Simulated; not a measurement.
Runs of the program on KMnF3. The structure is cubic, space group Pm-3m (No. 221). The conventional cell has a = 4.189 Å, b = 4.189 Å, c = 4.189 Å, α = 90.00°, β = 90.00°, γ = 90.00°. Mn (site symmetry m-3m) has 6 F at 2.09 Å as nearest neighbours. Around K (site symmetry m-3m) lie 12 F at 2.96 Å. F (site symmetry 4/mmm) has 2 Mn at 2.09 Å as nearest neighbours.

```tsv
task	level	cell	cutoff (eV)	points for each segment of the path	gap on the mesh (eV)	pressure (GPa)	moment (μB)	relaxed volume (Å³/atom)
band structure	r2SCAN	as given	500	14	2.02	-0.1	5.00	-
relaxation of cell and atoms	LDA	relaxed	420	-	0.76	0.0	5.00	(b)
relaxation of cell and atoms	PBEsol	relaxed	420	-	1.05	0.0	5.00	14.62
relaxation of cell and atoms	r2SCAN	relaxed	500	-	2.02	0.0	5.00	(a)
band structure	PBEsol	as given	420	14	1.07	-0.4	5.00	-
```

Alike in all rows: potentials or basis built-in PAW; spin collinear, ferromagnetic start; k mesh 6 × 6 × 6; smearing fermi-dirac 0.05 eV.

Problem. Estimate the missing entries.

Solution. (a) 14.69; (b) 13.77.

Caveats: a cell with one magnetic atom can't hold antiferromagnetic order, which such compounds often take; the PAW data sets come from PBE, with cores solved anew for the run's functional, which leaves a small shift of forces and pressure; the plane-wave basis is chosen anew once the cell has moved, so the energies of steps on either side of that aren't comparable (some runs); the magnetic or orbital state may not be the lowest (some runs).

A k mesh can miss the band edges.

Wall time of the runs with 5 atoms in the input: PBEsol band structure, 2.6 s; PBEsol cell relaxation, 3.8 s; r2SCAN band structure, 5.4 s; LDA cell relaxation, 6 s; r2SCAN cell relaxation, 6.5 s. They ran on 2 threads of AMD EPYC 9R45 (Zen 5). Launch command: `dft run input.yaml --threads 2 --pin off --max-ram 5632MiB --backend cpu --events-out ev --progress --plain --runs-dir out`. This isn't a like-for-like benchmark. The hosts were shared with other jobs. The program was a development build.
